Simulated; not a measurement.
## Calculated quadrupolar parameters for NbNO

The cell is a COD entry, its atoms then relaxed with PBE in this cell.

```cif
data_NbNO
_symmetry_space_group_name_H-M 'P2_1/c'
_symmetry_Int_Tables_number 14
_cell_length_a 4.9700
_cell_length_b 5.0330
_cell_length_c 5.1930
_cell_angle_alpha 90.000
_cell_angle_beta 100.230
_cell_angle_gamma 90.000
loop_
_atom_site_label
_atom_site_type_symbol
_atom_site_symmetry_multiplicity
_atom_site_Wyckoff_symbol
_atom_site_fract_x
_atom_site_fract_y
_atom_site_fract_z
Nb Nb 4 e 0.2940 0.0487 0.2190
N N 4 e 0.4413 0.7546 0.4769
O O 4 e 0.0612 0.3231 0.3478
```

One atom of each set is listed.

All values are calculated (DFT, r2SCAN, plane waves and PAW, scalar-relativistic, 500 eV cutoff, Γ-centred 4×4×4 k-points, Fermi–Dirac smearing 0.02 eV), not measured.

C_Q = eQV_zz/h, which is 24.18 MHz for Q = 1 b and V_zz = 10²¹ V/m²; η = (V_xx − V_yy)/V_zz.

⁹³Nb: I = 9/2, Q = -320.0 mb; 14N: I = 1, Q = 20.44 mb; O-17: I = 5/2, Q = -25.58 mb. Q values from Pyykkö, Mol. Phys. 116, 1328 (2018).

```csv
site,atoms,first shell,V_zz (10²¹ V/m²),η,C_Q (MHz)
Nb,4,"3 O at 1.99–2.16 Å, 4 N at 2.04–2.18 Å",-4.95,0.88,38.3
N,4,4 Nb at 2.04–2.18 Å,1.09,0.54,0.541
O,4,3 Nb at 1.99–2.16 Å,-2.84,0.92,1.76
```

Without spin–orbit coupling (the program notes it for Nb) the gradients can shift by some per cent, and by up to a factor of two, as the program warns.

Hardware: 1 thread of Arm Neoverse V1 (aarch64; 8 cores open to the job, memory cap 2.5 GiB, no GPU), a shared host with a load of 0.3 a core. Wall time 45 s, CPU time 45 s, peak memory 0.77 GiB.
